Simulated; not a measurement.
## Compressing ScRh₃B: a fit and a missing row

ScRh₃B, Pm-3m, a = 4.118 Å. The structure is a COD entry; whether it is the stable form wasn't checked. The program: PBE, PAW, 420 eV, Γ-centred 10×10×10 mesh on 5 atoms, Gaussian smearing 0.10 eV; no spin polarisation. Symmetry fixes shape and atoms, so the cell is only scaled; pressure is positive in compression.

```tsv
V (Å³/atom)	P (GPa)
12.288	?
12.707	23.06
13.126	14.06
13.545	6.44
13.963	0.01
14.382	-5.44
14.801	-10.04
15.360	-15.08
```

Take V0 = 13.963 Å³/atom, count pressures from its P0 = 0.01 GPa, fit the third-order Birch–Murnaghan form to the other rows, and predict the missing pressure.

With the Eulerian strain f = ½[(V0/V)^(2/3) − 1] and y = (P − P0)/[3f(1 + 2f)^(5/2)], the form is the line y = B0 + 1.5 B0 (B0′ − 4) f. Rows (f, y): 0.03243, 202.5; 0.02104, 200.8; 0.01023, 199.2; -0.00976, 195.5; -0.01906, 193.7; -0.03080, 191.4. Means f = 0.0006800, y = 197.18; Σ(Δf)² = 0.003003, ΣΔfΔy = 0.5301; the slope is their ratio. y = 197.1 + 176.5 f GPa, so B0 = 197.1 GPa and B0′ = 4 + 2 × (176.5)/(3 × 197.1) = 4.60. At V = 12.288, f = 0.04446, y = 204.95 and P = 33.83 GPa. The run gave 33.72 GPa, so the fit is 0.11 GPa too high, a small miss on the scale of the series.

Wall time of the runs with 5 atoms in the input, where recorded: PBE single point (7 runs), 10 to 12 s each on one thread of Arm Neoverse N1; PBE cell relaxation, 39 s on one thread of AMD EPYC 7R43 (Zen 3). The times give a sense of scale, and aren't a controlled comparison. The hosts were shared, and the program was a development build.
